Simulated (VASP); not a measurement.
# SnS2 in VASP: single point with PBEsol

Aim: the single point of SnS2 with PBEsol.

Program: VASP 6.6.1. These are calculated values, not measurements. Logs are shortened: lines on timing, memory, paths and dates and some standing lists are left out, and cuts for length are marked.

## 1. The slab as given

The cell holds a slab with vacuum, 3 atoms: a = 3.639 Å, b = 3.639 Å, c = 17.934 Å, α = 90.00°, β = 90.00°, γ = 120.00°.

## 2. Single point, PBEsol

Input file INCAR:

```
PREC = Accurate
ENCUT = 400
EDIFF = 1E-7
ISMEAR = 0
SIGMA = 0.05
LREAL = F
LASPH = T
NELM = 120
ALGO = Normal
ISIF = 2
LWAVE = F
LCHARG = F
LDIPOL = T
IDIPOL = 3
DIPOL = 0.5 0.5 0.500
GGA = PS
NBANDS = 24
LVHAR = T
LVACPOTAV = T
```

Input file KPOINTS:

```
regular mesh
0
Gamma
  9 9 1
```

Input file POSCAR:

```
SnS2
1.0
    3.6390000000      0.0000000000      0.0000000000
   -1.8195000000      3.1514664400      0.0000000000
    0.0000000000      0.0000000000     17.9340000000
S Sn
2 1
Direct
    0.6666666667      0.3333333333      0.4182000669
    0.3333333333      0.6666666667      0.5817999331
    0.0000000000      0.0000000000      0.5000000000
```

Potentials or basis: VASP PAW PBE potentials, release 64 (S, Sn_d).

The run is started by

```bash
$ cat potpaw_PBE.64/S/POTCAR potpaw_PBE.64/Sn_d/POTCAR > POTCAR
$ mpirun -np 1 vasp_std > vasp.out
```

OUTCAR:

```text
PREC = Accurate
   ENCUT = 400
   EDIFF = 1E-7
   ISMEAR = 0
   LREAL = F
   LASPH = T
   NELM = 120
   ISIF = 2
   GGA = PS

 Found     12 irreducible k-points:

 Following reciprocal coordinates:
            Coordinates               Weight
  0.000000  0.000000  0.000000      1.000000
  0.111111 -0.000000  0.000000      6.000000
  0.222222  0.000000  0.000000      6.000000
  0.333333 -0.000000  0.000000      6.000000
  0.444444  0.000000  0.000000      6.000000
  0.111111  0.111111  0.000000      6.000000
   k-points           NKPTS =     12   k-points in BZ     NKDIM =     12   number of bands    NBANDS=     24
   number of dos      NEDOS =    301   number of ions     NIONS =      3
   total plane-waves  NPLWV =  69120
   dimension x,y,z NGX =    24 NGY =   24 NGZ =  120
   dimension x,y,z NGXF=    48 NGYF=   48 NGZF=  240
   ions per type =               2   1
   NGX,Y,Z   is equivalent  to a cutoff of  10.96, 10.96, 11.12 a.u.
   NGXF,Y,Z  is equivalent  to a cutoff of  21.93, 21.93, 22.25 a.u.
 SYSTEM =  unknown system
   PREC   = accura    normal or accurate (medium, high low for compatibility)
   ISTART =      0    job   : 0-new  1-cont  2-samecut
   ICHARG =      2    charge: 1-file 2-atom 10-const
   ISPIN  =      1    spin polarized calculation?
   LNONCOLLINEAR =      F non collinear calculations
   LSORBIT =      F    spin-orbit coupling
   LASPH  =      T    aspherical Exc in radial PAW
   ENCUT  =  400.0 eV  29.40 Ry    5.42 a.u.   5.93  5.93 29.25*2*pi/ulx,y,z
   NELM   =    120;   NELMIN=  2; NELMDL= -5     # of ELM steps
   EDIFF  = 0.1E-06   stopping-criterion for ELM
   LREAL  =      F    real-space projection
   EDIFFG = 0.1E-05   stopping-criterion for IOM
   NSW    =      0    number of steps for IOM
   IBRION =     -1    ionic relax: 0-MD 1-quasi-New 2-CG
   NFREE  =      0    steps in history (QN), initial steepest desc. (CG)
   ISIF   =      2    stress and relaxation
   ISYM   =      2    0-nonsym 1-usesym 2-fastsym
   POTIM  = 0.5000    time-step for ionic-motion
   TEBEG  =    0.0;   TEEND  =   0.0 temperature during run
   PSTRESS=    0.0 pullay stress
   NELECT =      26.0000    total number of electrons
   NUPDOWN=      -1.0000    fix difference up-down
   EMIN   =  10.00;   EMAX   =-10.00  energy-range for DOS
   EFERMI =   0.00;   METHOD = LEGACY
   ISMEAR =     0;   SIGMA  =   0.05  broadening in eV -4-tet -1-fermi 0-gaus
   EFERMI_NEDOS =   21; number of points for ismear=-14 and -15
   IALGO  =     38    algorithm
   IMIX   =      4    mixing-type and parameters
     AMIX     =   0.40;   BMIX     =  1.00
     AMIX_MAG =   1.60;   BMIX_MAG =  1.00
  volume/ion in A,a.u.               =      68.56       462.64
  Fermi-wavevector in a.u.,A,eV,Ry     =   0.821628  1.552652  9.184923  0.675073
  Thomas-Fermi vector in A             =   1.932821
   LORBIT       =      0    0 simple, 1 ext, 2 COOP (PROOUT), +10 PAW based schemes
   GGA     = PS    functional components
   LHFCALC =     F    Hartree Fock is set to
   AEXX    =    0.0000 exact exchange contribution
   IVDW    =     0    specifies the selected vdW correction
   LEPSILON=     F    determine dielectric tensor
   LRPA    =     F    only Hartree local field effects (RPA)
 non-spin polarized calculation
 Gauss-broadening in eV      SIGMA  =   0.05
  energy-cutoff  :      400.00
  volume of cell :      205.67
 maximum number of plane-waves:      3768
 NGX is ok and might be reduce to    24
   NGX = 11   NGY = 11   NGZ = 59

 dipolmoment           0.000000      0.000000      0.000000 electrons x Angstroem

 number of electron      25.9999996 magnetization

 dipolmoment           0.000000      0.000000     -0.000000 electrons x Angstroem

 Free energy of the ion-electron system (eV)
  ---------------------------------------------------
  ext. energy  EPLUGINS =         0.00000000
  ---------------------------------------------------
  free energy    TOTEN  =       -14.24074500 eV

  energy without entropy =      -14.24074500  energy(sigma->0) =      -14.24074500

 E-fermi :  -2.7822     XC(G=0):  -3.7142

 val. band max:       -3.0454663561   @ k =   0.1111  -0.0000   0.0000
 cond. band min:      -1.4221768120   @ k =   0.4444   0.0000   0.0000
 fundamental gap:      1.6232895441
 Fermi energy:        -2.7821654702

 k-point     1 :       0.0000    0.0000    0.0000
  band No.  band energies     occupation
      1     -23.7293      2.00000
      2     -23.7293      2.00000
      3     -23.6836      2.00000
      4     -23.6546      2.00000
      5     -23.6546      2.00000
      6     -16.6491      2.00000
[... 16 lines left out ...]
     23       6.3707      0.00000
     24       6.3707      0.00000

 k-point     2 :       0.1111   -0.0000    0.0000
  band No.  band energies     occupation
      1     -23.7375      2.00000
      2     -23.7216      2.00000
      3     -23.6776      2.00000
      4     -23.6598      2.00000
      5     -23.6540      2.00000
      6     -16.5084      2.00000
[... 16 lines left out ...]
     23       6.3510      0.00000
     24       6.6119      0.00000

 k-point     3 :       0.2222    0.0000    0.0000
  band No.  band energies     occupation
      1     -23.7614      2.00000
      2     -23.7057      2.00000
      3     -23.6755      2.00000
      4     -23.6570      2.00000
      5     -23.6487      2.00000
      6     -16.0993      2.00000
[... 16 lines left out ...]
     23       6.3635      0.00000
     24       7.2421      0.00000

 k-point     4 :       0.3333   -0.0000    0.0000
  band No.  band energies     occupation
      1     -23.7910      2.00000
      2     -23.6964      2.00000
      3     -23.6873      2.00000
      4     -23.6371      2.00000
      5     -23.6338      2.00000
      6     -15.4797      2.00000
[... 16 lines left out ...]
     23       7.3402      0.00000
     24       7.8614      0.00000

 k-point     5 :       0.4444    0.0000    0.0000
  band No.  band energies     occupation
      1     -23.8109      2.00000
      2     -23.6948      2.00000
      3     -23.6946      2.00000
      4     -23.6237      2.00000
      5     -23.6196      2.00000
      6     -14.8408      2.00000
[... 16 lines left out ...]
     23       7.7663      0.00000
     24       8.3206      0.00000

 k-point     6 :       0.1111    0.1111    0.0000
  band No.  band energies     occupation
      1     -23.7507      2.00000
      2     -23.7137      2.00000
      3     -23.6676      2.00000
      4     -23.6674      2.00000
      5     -23.6496      2.00000
      6     -16.2329      2.00000
[... 16 lines left out ...]
     23       6.1541      0.00000
     24       7.1144      0.00000

 [... further k-points ...]

------------------------ aborting loop because EDIFF is reached ----------------------------------------

  FORCE on cell =-STRESS in cart. coord.  units (eV):
  Direction    XX          YY          ZZ          XY          YZ          ZX
  --------------------------------------------------------------------------------------
  -------------------------------------------------------------------------------------
  Total        0.2402767      0.2402767      0.2968223      0.0000000     -0.0000000     -0.0000000
  in kB        1.8717611      1.8717611      2.3122522      0.0000000     -0.0000000     -0.0000000
  external PRESSURE =       2.0185915 kB  Pullay stress =       0.0000000 kB

 VOLUME and BASIS-vectors are now :
 -----------------------------------------------------------------------------
  energy-cutoff  :      400.00
  volume of cell :      205.67
      direct lattice vectors                 reciprocal lattice vectors
     3.639000000  0.000000000  0.000000000     0.274800769  0.158656298  0.000000000
    -1.819500000  3.151466440  0.000000000     0.000000000  0.317312597  0.000000000
     0.000000000  0.000000000 17.934000000     0.000000000  0.000000000  0.055760009

 POSITION                                       TOTAL-FORCE (eV/Angst)
 -----------------------------------------------------------------------------------
      1.81950      1.05049      7.50000         0.000000     -0.000000     -0.110025
     -0.00000      2.10098     10.43400        -0.000000      0.000000      0.110025
      0.00000      0.00000      8.96700        -0.000000      0.000000      0.000000
 -----------------------------------------------------------------------------------
    total drift:                               -0.000000     -0.000000      0.000000

  FREE ENERGIE OF THE ION-ELECTRON SYSTEM (eV)
  ---------------------------------------------------
  free  energy   TOTEN  =       -14.2407449954 eV

  energy  without entropy=      -14.2407449954  energy(sigma->0) =      -14.24074500

 vacuum level on the upper side and lower side of the slab         3.700         3.700
```

Wall time 25 s (1 thread of Intel Xeon 6975P-C (Granite Rapids), shared host); peak memory 0.25 GiB.

These settings aren't checked as converged: the numbers below hold their error.

Results:

```
Free energy                            : -14.2407 eV
Largest force                          : 0.110 eV/Å
Band gap on the k mesh                 : 1.62 eV, indirect (least direct gap 1.88 eV)
Ionisation potential of the upper face : 6.75 eV
```

Caveat: the PAW data sets were made with another functional, which shifts forces and pressure a little; spin-orbit coupling is left out, which moves the levels of the heavy elements.
